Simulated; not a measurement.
Input

```yaml
crystal:
  lattice:
    - [-2.7925, 2.7925, 2.7925]
    - [2.7925, -2.7925, 2.7925]
    - [2.7925, 2.7925, -2.7925]
  atoms:
    - { symbol: Rb, position: [0.0, 0.0, 0.0] }
hamiltonian:
  xc: rpbe
  pseudopotentials:
    kind: paw
    paw:
      Rb: "pseudopotentials/Rb.paw"
basis:
  ecutwfc: 420
  fft_grid_basis: typed
kpoints:
  mp_grid: { grid: [8, 8, 8], shift: [0, 0, 0] }
magnetization:
  spin_polarized: false
scf:
  occupations: { method: fermi_dirac, width: 0.1 }
relax:
  max_steps: 60
  f_tol: 0.01
  cell: {}
```

and its output:

```
Engine: dft, aarch64-unknown-linux-gnu
Pseudopotentials: kind: paw
Pseudopotential: Rb, paw, valence charge 9, recommended cutoff 420 eV (normal) 
Functional definition: RPBE
  parameter kappa = 0.804
  parameter beta = 0.06672455060314922
  exchange = rpbe_x(kappa = kappa, mu = beta*pi^2/3)
  correlation = pbe_c(beta = beta)
Crystal: 1 atoms, lattice volume = 87.104 Å³
Basis set: ecut = 420 eV, 1721 PW (Γ), exchange–correlation on 72×72×72 points (8 copies of the dense FFT grid, shifted against one another)
Bands: 9, of which v1, the nominal top of the filled ones, is band 5 counted from 1 (4 counted from 0)
Symmetry: 48 space group operations
Space group: Im-3m (ITA 229), of the structure as read, at distance tolerance 4.4e-5 Å
k-points: 29 of 512
Non-local potential: Rb, projectors of the file, l = 0: 3, l = 1: 2, l = 2: 2
PAW form: soft (Blöchl's): semilocal exchange-correlation on the pseudo side does not see the compensation charge
PAW frozen core: Rb, regenerated for the run's functional, and the local potential with it (the file was generated under x = pbe(κ = 0.804, μ = 0.2195149727645171), c = pbe(β = 0.06672455060314922))
PAW one-centre angular grid: Rb, 110 points (default); XC on 64 Gauss nodes
Initial density: superposition of atomic densities (neutral atoms: chi_scale 0, normalization atom), corrected by the library's trained network
Initial wavefunctions: pseudopotential atomic-orbital guess
Functional: x = rpbe, c = pbe(β = 0.06672455060314922)
SCF iter   1: F=—  HF=-3274.124425 eV  |F-HF|=—  |Δ(HF+E_count)|=         —  Δρ=1.05e-3  dr2=4.99e-4  ethr=1.77e-3  ⟨swp⟩=7.1  Hψ=2160  notcnv=0
SCF iter   2: F=—  HF=-3274.125354 eV  |F-HF|=—  |Δ(HF+E_count)|=   9.29e-4  Δρ=6.82e-4  dr2=2.18e-4  ethr=5.54e-6  ⟨swp⟩=2.3  Hψ=614  notcnv=0
SCF iter   3: F=—  HF=-3274.125543 eV  |F-HF|=—  |Δ(HF+E_count)|=   1.89e-4  Δρ=1.52e-4  dr2=7.83e-6  ethr=2.43e-6  ⟨swp⟩=2.4  Hψ=355  notcnv=0
SCF iter   4: F=—  HF=-3274.125548 eV  |F-HF|=—  |Δ(HF+E_count)|=   4.60e-6  Δρ=6.16e-5  dr2=2.39e-6  ethr=8.70e-8  ⟨swp⟩=1.8  Hψ=312  notcnv=0
SCF iter   5: F=—  HF=-3274.125552 eV  |F-HF|=—  |Δ(HF+E_count)|=   3.98e-6  Δρ=1.77e-5  dr2=3.65e-7  ethr=2.65e-8  ⟨swp⟩=2.7  Hψ=394  notcnv=0
SCF iter   6: F=-3274.125552 eV  HF=-3274.125552 eV  |F-HF|=4.47e-9  |Δ(HF+E_count)|=   3.25e-7  Δρ=1.08e-5  dr2=7.09e-8  ethr=1.11e-9  ⟨swp⟩=4.5  Hψ=792  notcnv=0
SCF 1 converged in 6 iterations: F = -3274.125552 eV  dr2 = 7.09e-8
relax step   1: F+E_penalty+E_count = -3274.12555199 eV  Δ(F+E_penalty+E_count) = +0.000e0 eV  max|allowed force component| = 0.000e0 eV/Å  Δτ_max = 0.0000 Å  P = +0.458 GPa  Ω = 87.104 Å³  (6 SCF iters, dr2 threshold 1.00e-7 eV, accepted)
...
SCF iter   4: F=-3274.143357 eV  HF=-3274.143357 eV  |F-HF|=5.42e-9  |Δ(HF+E_count)|=   9.26e-8  Δρ=2.08e-6  dr2=6.25e-9  ethr=8.48e-11  ⟨swp⟩=4.0  Hψ=1042  notcnv=0
SCF 4 converged in 4 iterations: F = -3274.143357 eV  dr2 = 6.25e-9
relax step   4: F+E_penalty+E_count = -3274.14335704 eV  Δ(F+E_penalty+E_count) = -3.705e-4 eV  max|allowed force component| = 0.000e0 eV/Å  Δτ_max = 0.0000 Å  P = -0.010 GPa  Ω = 101.567 Å³  energy of the carried Pulay correction = -1.933e-5 eV  (4 SCF iters, dr2 threshold 7.63e-9 eV, accepted)
Initial wavefunctions: pseudopotential atomic-orbital guess (no wavefunctions were taken with the density)
iter 1 solved again at ethr=7.57e-8 eV; its pass at ethr=3.10e-3 eV (dr2=6.81e-6 eV) is discarded
SCF iter   1: F=—  HF=-3274.143385 eV  |F-HF|=—  |Δ(HF+E_count)|=         —  Δρ=1.50e-5  dr2=2.69e-8  ethr=7.57e-8  ⟨swp⟩=4.2  Hψ=3182  notcnv=0
SCF iter   2: F=—  HF=-3274.143383 eV  |F-HF|=—  |Δ(HF+E_count)|=   2.41e-6  Δρ=7.82e-6  dr2=9.06e-9  ethr=2.99e-10  ⟨swp⟩=2.3  Hψ=367  notcnv=0
SCF iter   3: F=—  HF=-3274.143383 eV  |F-HF|=—  |Δ(HF+E_count)|=   5.64e-8  Δρ=4.91e-7  dr2=6.41e-10  ethr=1.01e-10  ⟨swp⟩=2.0  Hψ=371  notcnv=0
SCF iter   4: F=—  HF=-3274.143383 eV  |F-HF|=—  |Δ(HF+E_count)|=  3.26e-10  Δρ=1.10e-7  dr2=2.42e-11  ethr=7.12e-12  ⟨swp⟩=2.6  Hψ=377  notcnv=0
SCF iter   5: F=-3274.143383 eV  HF=-3274.143383 eV  |F-HF|=1.36e-12  |Δ(HF+E_count)|=  1.41e-11  Δρ=1.66e-8  dr2=1.07e-13  ethr=1.00e-12  ⟨swp⟩=5.7  Hψ=935  notcnv=0
SCF 5 converged in 5 iterations: F = -3274.143383 eV  dr2 = 1.07e-13
relax step   5: F+E_penalty+E_count = -3274.14338270 eV  Δ(F+E_penalty+E_count) = -2.567e-5 eV  max|allowed force component| = 0.000e0 eV/Å  Δτ_max = 0.0000 Å  P = -0.009 GPa  Ω = 101.567 Å³  stress off target by 9.45e-3 GPa  SCF on the basis re-selected at this cell (its energy is not comparable with the rows above)  (5 SCF iters)
basis re-selected at this cell: Δ(F+E_penalty+E_count) = -2.567e-5 eV, ΔP = +0.000 GPa vs the last step (what re-selecting the basis moved, of the pressure what is left beyond the Pulay correction that the steps carried, after the strain that the cell walked since its last selection, with what the two solves' SCF thresholds leave and, on support functions, any second-order correction that the steps lacked; it is no measure of the basis error at this ecutwfc). This SCF's stress stands 9.45e-3 GPa from its target on what of the cell is left free (relax.cell.stress_tol is 5.00e-2 GPa) and its largest allowed force component is 0.00e0 eV/Å (relax.f_tol is 1.00e-2 eV/Å): within both
SCF converged after 5 iterations
Free energy (F): -3274.143383 eV
Harris-Foulkes:  -3274.143383 eV  (|F-HF|=1.36e-12)
Internal energy: -3274.109170 eV  (E = F + TS)
E sigma→0 (E₀):  -3274.126276 eV
Entropy (-TS):   -0.034213 eV (-34.213 meV/atom)
Fermi energy:    1.639052 eV
--- Per-component energies (eV) ---
  E_band       = -122.638760
  E_kinetic    = 190.735238
  E_local      = -730.155686  (includes V_loc(G=0)·N_el)
  E_nonlocal   = 172.342062
  E_hartree    = 207.945909
  E_xc         = -129.862790
  E_vxc        = -135.290134  (∫ρ·V_xc dr)
  E_paw        = -2624.006853  (= ΣΔE_a)
  E_vpaw       = -36.162056  (= ΣTr[D̂ρ^β])
  E_aug_tail   = -0.000001  (compensation charges beyond the density's cutoff)
  E_ewald      = -361.040956
  E_core_change = -0.066094  (= ΣΔE_core)
  E_smearing   = -0.034213  (= −TS)
  E_closure    = 0.000000  (closes the sum)
  Σ components = -3274.143383   (vs F -3274.143383, Δ=0.00e0)
--- Forces (eV/Å), atoms counted from 1 ---
  atom   1  Rb    -0.00000000    -0.00000000     0.00000000
  max |Σ_I F_I| component: 4.21e-32 eV/Å
--- Stress (GPa, compression-positive) ---
       -0.009448      -0.000000       0.000000
        0.000000      -0.009448       0.000000
        0.000000       0.000000      -0.009448
  P = ⅓ Tr σ = -0.0094 GPa (-0.094 kbar)
--- Relaxed structure (4 steps of the walk, 4 accepted, 1 SCFs on fresh bases) ---
  F+E_penalty+E_count = -3274.14338270 eV   max|allowed force component| = 0.000e0 eV/Å   (the final SCF, on the basis selected at the relaxed cell)
  cell:  # Å, volume = 101.5666 Å³
    - [-2.9392076740854196, 2.9392076740854196, 2.9392076740854196]
    - [2.9392076740854196, -2.9392076740854196, 2.9392076740854196]
    - [2.9392076740854196, 2.9392076740854196, -2.9392076740854196]
  atoms:
    - { symbol: Rb, position: [0.0, 0.0, 0.0] }
```

A run of the RPBE relaxation behind this needed 3.6 s on 4 threads (processor not recorded). The program was a development build.
